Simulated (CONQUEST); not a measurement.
## GaSb: single point with PBE

GaSb:

```
Sb Ga
1.0
     4.32608    0.00000    0.00000
     0.00000    4.32608    0.00000
     0.00000    0.00000    6.11800
Sb Ga
2 2
Direct
  0.00000 0.50000 0.25000
  0.50000 0.00000 0.75000
  0.00000 0.00000 0.00000
  0.50000 0.50000 0.50000
```

```json
{
  "Program": "CONQUEST 1.3",
  "Task": "single point",
  "Functional": "PBE",
  "Potentials or basis": "PseudoDojo NC PBE, SZP, grid cutoff 120 Ha",
  "k mesh": "6 × 6 × 5",
  "Occupations": "fermi-dirac, width 0.05 eV",
  "Spin": "no spin polarisation"
}
```

- Pressure: 5.0 GPa
- Band gap on the k mesh: 0.31 eV
- Mulliken charges: Sb +0.05; Ga -0.05 e

It took 30 s on 1 thread of Intel(R) Xeon(R) 6975P-C (Granite Rapids), with other jobs on the host, peak memory 0.82 GiB.

The gap isn't set beside the measured one, since this odd mesh misses points on the zone boundary.

Caveat: the atomic basis is small; Mulliken charges move with the basis; spin-orbit coupling is left out, which moves the levels of the heavy elements; an odd mesh through Γ misses points on the zone boundary, where band edges often lie; the basis of atomic orbitals isn't converged, which shifts pressures, moduli and gaps; the run breaks the cell's symmetry a little.
